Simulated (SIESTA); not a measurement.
The system is AlPt.

```
Pt Al
1.0
     3.09155    0.00000    0.00000
     0.00000    3.09155    0.00000
     0.00000    0.00000    3.09155
Pt Al
1 1
Direct
  0.50000 0.50000 0.50000
  0.00000 0.00000 0.00000
```

Measurements of this composition are mostly on another form, of space group No. 198.

Base run:

```yaml
Program: SIESTA 5.4.2
Functional: PBE
Potentials_or_basis: PseudoDojo 0.4 standard (PBE files)
Basis: DZP (energy shift 0.003 Ry; two zetas on semicore shells)
Grid_cutoff: 800 Ry
Energy_shift: 0.003 Ry
k_mesh: 9 × 9 × 9
Occupations: fermi-dirac, width 0.05 eV
Spin: no spin polarisation
```

Its results: band gap on the k mesh none (metal or under the smearing width); pressure -0.3 GPa.

The run is repeated on the same cell with these changes: functional from PBE to PBEsol; potentials or basis from PseudoDojo 0.4 standard (PBE files) to PseudoDojo 0.4 standard (PBEsol files). What comes out?

Band gap on the k mesh none (metal or under the smearing width); pressure -5.8 GPa.

Caveats: short orbitals over semicore shells can move pressures by several GPa; the basis of atomic orbitals isn't converged, which shifts pressures, moduli and gaps; spin-orbit coupling is left out, which moves the levels of the heavy elements (some runs).

Wall time of the runs with 2 atoms in the input: PBEsol band structure, 65 s on one thread of AMD EPYC 9R45 (Zen 5); PBE single point, 3 min on one thread of AMD EPYC 7R43 (Zen 3). Launch command: `siesta AlPt.fdf > AlPt.out 2>&1`. This isn't a like-for-like benchmark. The hosts were shared with other jobs.
